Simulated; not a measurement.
Field gradients of Ti5Ge3 from run to run

Cell of run 1: a COD entry, ions relaxed with PBE at fixed cell.

```cif
data_Ti5Ge3
_symmetry_space_group_name_H-M 'P6_3/mcm'
_symmetry_Int_Tables_number 193
_cell_length_a 7.5370
_cell_length_b 7.5370
_cell_length_c 5.2230
_cell_angle_alpha 90.000
_cell_angle_beta 90.000
_cell_angle_gamma 120.000
loop_
_atom_site_label
_atom_site_type_symbol
_atom_site_symmetry_multiplicity
_atom_site_Wyckoff_symbol
_atom_site_fract_x
_atom_site_fract_y
_atom_site_fract_z
Ti1 Ti 4 d 0.3333 0.6667 0.0000
Ti5 Ti 6 g 0.2498 0.0000 0.2500
Ge Ge 6 g 0.6102 0.0000 0.2500
```

One atom of each set is listed.

All runs are DFT with the program (plane waves and PAW, scalar-relativistic unless spin–orbit coupling is named, Γ-centred meshes, Fermi–Dirac smearing where given) in this cell.

Run 1: PBE, atoms relaxed; 420 eV, 6×6×7 k-points, smearing 0.05 eV.
Run 2: r2SCAN, at the relaxed atoms; 500 eV, 6×6×7 k-points, smearing 0.05 eV.
Run 3: PBE with spin–orbit coupling, at the relaxed atoms; 420 eV, 6×6×7 k-points, smearing 0.05 eV.
Run 4: LDA, at the relaxed atoms; 420 eV, 6×6×7 k-points, smearing 0.05 eV.
Run 5: PBEsol, at the relaxed atoms; 420 eV, 6×6×7 k-points, smearing 0.05 eV.

```csv
run,Ti1 V_zz (η),Ti5 V_zz (η),Ge V_zz (η)
1,-1.73 (0.00),-3.88 (0.09),7.87 (0.65)
2,-1.58 (0.00),-3.90 (0.04),8.14 (0.66)
3,?,?,?
4,-1.75 (0.00),-3.86 (0.10),7.92 (0.65)
5,-1.67 (0.00),-3.79 (0.10),7.84 (0.65)
```

V_zz in 10²¹ V/m².

Task: Estimate the row of run 3.

Result: Ti1: -1.73 (0.00); Ti5: -3.88 (0.09); Ge: 7.87 (0.65). It lies nearest to run 1, from whose tensors on these sites it differs by 0.01 at most (largest principal value of the difference). Taken one at a time, the functional (between the two that differ most) moves the tensors on these sites by up to 0.30 (largest principal value of the change, on Ge), spin–orbit coupling by 0.01.

In runs 1, 2, 3, 4, 5 there is no gap above 0.1 eV, so the gradients can move by 10 % or more with the k-mesh. The cell isn't the equilibrium one in run 4 (calculated pressure -7 GPa), and the entry's cell may itself be off.

Run times: 5 timed runs behind this (inputs of 16 atoms) needed 16 s to 2.5 min of wall time each (median 29 s), on 4 threads of Intel Xeon Platinum 8375C (Ice Lake). Launch command: `dft run input.yaml --threads 4 --pin off --max-ram 8192MiB --backend cpu --events-out ev --progress --plain --runs-dir out`. The hosts were shared, and the program was a development build.
